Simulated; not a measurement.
Deforming CuCl

```
CELL_PARAMETERS angstrom
0.00000 2.71010 2.71010
2.71010 0.00000 2.71010
2.71010 2.71010 0.00000
ATOMIC_POSITIONS crystal
Cu 0.00000 0.00000 0.00000
Cl 0.75000 0.75000 0.75000
```

Atom numbers follow the list: Cu1, Cl2.

The geometry is COD entry 9013925, unchecked; take it as a test cell.

Theory: DFT, LDA, all-electron LAPW, scalar-relativistic.

Settings: a Γ-centred 13×13×13 k mesh, Fermi–Dirac smearing of 0.05 eV, basis error target 0.25 meV/atom, no spin polarisation.

The unchanged cell is at -6.57 GPa.

Semilocal functionals give too small gaps.

x, y and z are the Cartesian axes of the cell as listed; fractional coordinates follow a strain, and an engineering shear is twice the off-diagonal strain component.

(1) With this change (equal xy, yz and zx engineering shear strains of -2 %), what becomes of the energy and stress and forces and gap?

(2) With this change (equal xy, yz and zx engineering shear strains of -1 %), what becomes of the energy and stress and forces and gap?

(3) With this change (equal xy, yz and zx engineering shear strains of +1 %), what becomes of the energy and stress and forces and gap?

(4) With this change (equal xy, yz and zx engineering shear strains of +2 %), what becomes of the energy and stress and forces and gap?

## Answers

(1) Energy change +2 meV/atom; stress change (xx, yy, zz, yz, xz, xy) 0.10, 0.10, 0.10, 0.68, 0.68, 0.68 GPa, compression positive; change of the force on Cl2 (-0.037, -0.037, -0.037) eV/Å; gap on the k mesh 0.39 → 0.37 eV.

(2) Energy change under 1 meV/atom; stress change (xx, yy, zz, yz, xz, xy) 0.02, 0.02, 0.02, 0.33, 0.33, 0.33 GPa, compression positive; change of the force on Cl2 (-0.016, -0.016, -0.016) eV/Å; gap on the k mesh 0.39 → 0.38 eV.

(3) Energy change under 1 meV/atom; stress change (xx, yy, zz, yz, xz, xy) 0.02, 0.02, 0.02, -0.32, -0.32, -0.32 GPa, compression positive; change of the force on Cl2 (0.012, 0.012, 0.012) eV/Å; gap on the k mesh 0.39 → 0.38 eV.

(4) Energy change +2 meV/atom; stress change (xx, yy, zz, yz, xz, xy) 0.09, 0.09, 0.09, -0.62, -0.62, -0.62 GPa, compression positive; change of the force on Cl2 (0.021, 0.021, 0.021) eV/Å; gap on the k mesh 0.39 → 0.38 eV.

Cost: 5 timed runs behind this (inputs of 2 atoms) took 41 to 98 s of wall time each (median 97 s), on one thread of Arm Neoverse V2. Launch command: `dft run input.yaml --threads 1 --pin off --max-ram 3072MiB --backend cpu --events-out ev --progress --plain --runs-dir out`. The hosts were shared with other jobs. The program was a development build.
